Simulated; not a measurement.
# Defect calculation, host SiC

Computed with DFT r2SCAN, scalar-relativistic, plane waves, PAW. (500 eV cutoff, 2×2×2 k-mesh, Gaussian smearing of 0.01 eV, collinear spin in charge 0 alone)

Host crystal, relaxed:

```
CELL_PARAMETERS angstrom
3.07756 0.00000 0.00000
-1.53878 2.66524 0.00000
0.00000 0.00000 10.07677
ATOMIC_POSITIONS crystal
Si 0.66667 0.33333 0.93784
Si 0.33333 0.66667 0.43784
Si 0.00000 0.00000 0.68789
Si 0.00000 0.00000 0.18789
C 0.66667 0.33333 0.74980
C 0.33333 0.66667 0.24980
C 0.00000 0.00000 0.50046
C 0.00000 0.00000 0.00046
```

Supercell of 32 atoms, rows in host cell vectors: 2 0 0; -2 -2 0; 0 0 -1. Atoms relax at the host's cell from a start displaced at random by 0.06 Å near the defect, so other minima may exist. The cell is small, so energies carry finite-size errors of tenths of an eV. The host's Kohn–Sham gap is 2.60 eV. Atoms are taken from and returned to the elements' standard states. Charged cells are corrected for image charges with the computed static dielectric tensor (mean 10.0) and aligned with the host's potential at far atoms (alignment terms reach 0.29 eV). No band-filling term is added, and the Fermi level counts from the host's valence band top.

With moments and this functional the run may sit in a state above the lowest one. Starting moments were lost in some runs.

The defect is a foreign atom on a Si site at (0.667, 0.333, 0.938) of the host cell.

| charge | E_f at the valence band top (eV) | over the neutral state (eV) | moment (μB) | largest move (Å) | atoms near the site |
| --- | --- | --- | --- | --- | --- |
| 0 | 2.58 | 0.00 | 0.22 | 0.13 | 1 C at 1.73 Å, 1 C at 1.78 Å, 1 C at 1.80 Å, 1 C at 1.82 Å |
| -1 | 3.06 | 0.48 | 0.00 | 0.11 | 4 C at 1.79 Å |

Among the charges computed the stable one is 0 at the valence band top, changing to -1 at 0.48 eV. In charge 0 the cell has partly filled bands: a level of the defect may be part filled, the carrier may sit in the host's bands, or levels may cross between the k points, so transitions that involve it are doubtful. Other sites of the defect weren't tried. Fractional moments come from partly filled bands of the small cell.

(1) Which element is it? Judge by the nearest distance in charge 0 and covalent radii.
A. Rb
B. Ru
C. B
D. Ir
E. Hg

## Answers

(1) C. The nearest neighbour is C at 1.73 Å, and the summed covalent radii with C are 1.60 Å for B, 2.08 Å for Hg, 2.17 Å for Ir, 2.96 Å for Rb, 2.22 Å for Ru, so B fits best. Bonds can miss such sums by a tenth of an ångström or more.

Cost: 3 runs of about 34 core-minutes in all, on Intel Xeon Processor @ 2.50GHz (Skylake/Cascade Lake) (shared hosts).